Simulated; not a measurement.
**MoPt under changes of volume**

One of the cells (15.605 Å³/atom); the others are scaled copies at fixed shape and fractional positions:

```
Pt Mo
1.0
     2.82147    0.00000    0.00000
    -1.41074    2.44347    0.00000
     0.00000    0.00000    4.52709
Pt Mo
1 1
Cartesian
  0.0000 1.6290 2.2635
  1.4107 0.8145 0.0000
```

The cell comes from a database or a generator and needn't be the stable form of this composition.

```yaml
Program: an electronic-structure code
Functional: LDA
Potentials_or_basis: built-in PAW
Cutoff: "420 eV (not typed: the program's choice for these potentials)"
k_mesh: 11 × 11 × 6
Occupations: fermi-dirac, width 0.05 eV
Spin: no spin polarisation
```

| volume (Å³/atom) | energy over the lowest point (meV/atom) | pressure (GPa) |
| --- | --- | --- |
| 14.669 | 0.00 | 1.2 |
| 14.981 | 4.07 | -5.2 |
| 15.293 | ? | ? |
| 15.605 | 45.75 | -15.7 |
| 15.917 | 80.82 | -20.1 |
| 16.230 | 123.91 | -24.0 |
| 16.542 | 174.06 | -27.4 |

Q: What does the run at 15.293 Å³/atom give?

A: Energy over the lowest point 19.77 meV/atom; pressure -10.8 GPa.

Worked out: A Birch-Murnaghan fit of order 3 (a polynomial in V^(-2/3)) to the other rows has its minimum at 14.72 Å³/atom with B0 = V·E''(V) = 312 GPa and B' = 4.9 at fixed shape and positions, which overstates the stiffness. It gives 19.79 meV/atom at 15.293 Å³/atom, against the run's 19.77, and -dE/dV = -10.8 GPa, against -10.8.

Energies are extrapolated to zero smearing.

Caveats: the PAW data sets come from PBE, with cores solved anew for the run's functional, which leaves a small shift of forces and pressure.

Cost: 7 timed runs behind this (LDA single point; inputs of 2 atoms) took 1.9 to 3 s of wall time each (median 2.4 s), on 2 threads of Intel Xeon at 2.7 GHz. Launch command: `dft run input.yaml --threads 2 --pin off --max-ram 5632MiB --backend cpu --events-out ev --progress --plain --runs-dir out`. The hosts were shared with other jobs. The program was a development build.
